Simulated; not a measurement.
# Fe2B (P4/mmm)

Level of theory: DFT PBE, scalar-relativistic, plane waves, PAW.

Settings: cutoff 420 eV, Γ-centred mesh 10×10×10 on the computed 6-atom cell, Gaussian smearing of 0.10 eV; collinear spin from starting moments 2.15 2.15 2.15 2.15 -0.14 -0.14 μB.

The structure is relaxed at this level of theory with its symmetry kept. Whether it is the stable form of this composition wasn't checked.

```cif
data_structure
_symmetry_space_group_name_H-M 'P 1'
_symmetry_Int_Tables_number 1
_cell_length_a 4.2875
_cell_length_b 4.2875
_cell_length_c 4.2875
_cell_angle_alpha 109.759
_cell_angle_beta 109.759
_cell_angle_gamma 108.897
_cell_volume 60.67
loop_
_atom_site_label
_atom_site_type_symbol
_atom_site_fract_x
_atom_site_fract_y
_atom_site_fract_z
_atom_site_occupancy
Fe1 Fe 0.49994 0.49994 0.50000 1
Fe2 Fe 0.50006 0.00006 0.00000 1
Fe3 Fe 0.99994 0.99994 0.50000 1
Fe4 Fe 0.00006 0.50006 0.00000 1
B1 B 0.00000 0.00000 0.00000 1
B2 B 0.50000 0.50000 0.00000 1
```

Question: Formation energy from the elements' standard states (uncorrected)?

Answer: +0.061 eV/atom.

Question: Density of states at the Fermi level?

Answer: 5.34 states/eV per cell.

Question: Löwdin character within 0.5 eV of the Fermi level?

Answer: Fe 3d 88 %.

Question: Bader charges (e)?

Answer: Fe (4 in the cell) 0.32, B (2 in the cell) -0.65.

Question: Total moment?

Answer: 7.98 μB per cell.

Question: Site moments (μB; atoms counted from 1 over the whole cell)?

Answer: Fe (atom 1) 1.96, Fe (atom 2) 1.96, Fe (atom 3) 1.96, Fe (atom 4) 1.96, B (atom 5) -0.13, B (atom 6) -0.13.

Only parallel moments were tried here.

Only this magnetic start was tried.

Cost: 1 run of about 8.9 core-minutes, on Intel Xeon Processor @ 2.50GHz (Skylake/Cascade Lake) (shared hosts).